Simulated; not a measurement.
Runs of the program on PtSe2 (Sudovikovite). The structure is trigonal, space group P-3m1 (No. 164). The conventional cell has a = 3.724 Å, b = 3.724 Å, c = 5.062 Å, α = 90.00°, β = 90.00°, γ = 120.00°. Pt (site symmetry -3m) has 6 Se at 2.49 Å as nearest neighbours. Se (site symmetry 3m) is surrounded by 3 Pt at 2.49 Å.

| task | level | spin | cell | k mesh | cutoff (eV) | points for each segment of the path | gap on the mesh (eV) | pressure (GPa) | relaxed volume (Å³/atom) | largest force (eV/Å) |
| --- | --- | --- | --- | --- | --- | --- | --- | --- | --- | --- |
| relaxation of cell and atoms | BLYP | off | relaxed | 8 × 8 × 5 | 420 | - | 1.29 | 0.0 | 38.49 | - |
| phonons | LDA | off | as given | 6 × 6 × 4 | 420 | - | none | - | - | - |
| band structure | r2SCAN | SOC, no magnetisation | as given | 6 × 6 × 4 | 500 | 14 | none | 4.9 | - | (b) |
| relaxation of cell and atoms | RPBE+D4 | off | relaxed | 8 × 8 × 5 | 420 | - | - | 0.0 | 19.09 | - |
| relaxation of cell and atoms | RPBE+D3(BJ) | off | relaxed | 8 × 8 × 5 | 420 | - | - | 0.0 | (a) | - |
| relaxation of cell and atoms | revPBE+D4 | off | relaxed | 8 × 8 × 5 | 420 | - | - | 0.0 | 19.28 | - |
| phonons | PBEsol | off | as given | 6 × 6 × 4 | 420 | - | none | - | - | - |
| band structure | r2SCAN | off | as given | 8 × 8 × 5 | 500 | 14 | none | 4.9 | - | 0.37 |

Alike in all rows: potentials or basis built-in PAW; smearing fermi-dirac 0.05 eV.

**Question.** Fill in the values left out.

**Answer.** (a) 16.38; (b) 0.36.

Caveats: the PAW data sets come from PBE, with cores solved anew for the run's functional, which leaves a small shift of forces and pressure; the plane-wave basis is chosen anew once the cell has moved, so the energies of steps on either side of that aren't comparable (some runs); the volume moved by over 15 % (some runs); spin-orbit coupling is left out, which moves the levels of the heavy elements (some runs); odd divisions of the mesh miss points on the zone boundary, where band edges often lie, so the gap on the mesh can be too wide (some runs); the volume moved by +90 % from the deposited cell, more than functionals usually miss (some runs); the volume moved by -19 % from the deposited cell, more than functionals usually miss (some runs).

A k mesh can miss the band edges, and rows without SOC leave out spin-orbit coupling on Pt, Se.

A gap of «none» marks a metal or a gap under the smearing width.

Runs at the PBE level aren't shown here.

Time and hardware: 8 timed runs behind this took 16 s to 3.3 min of wall time each (median 35 s), on 2 threads of Intel Xeon at 2.5 GHz (Skylake/Cascade Lake). Of these: r2SCAN band structure (3 atoms), 16 s; revPBE+D4 cell relaxation (3 atoms), 26 s; RPBE+D3(BJ) cell relaxation (3 atoms), 31 s; LDA phonon run, 38 s; r2SCAN band structure with spin-orbit coupling (3 atoms), 2.2 min; BLYP cell relaxation (3 atoms), 3.3 min. Launch command: `dft run input.yaml --threads 2 --pin off --max-ram 5632MiB --backend cpu --events-out ev --progress --plain --runs-dir out`. Each time covers all that its run computed. The hosts were shared, so the times are rough. The program was a development build.
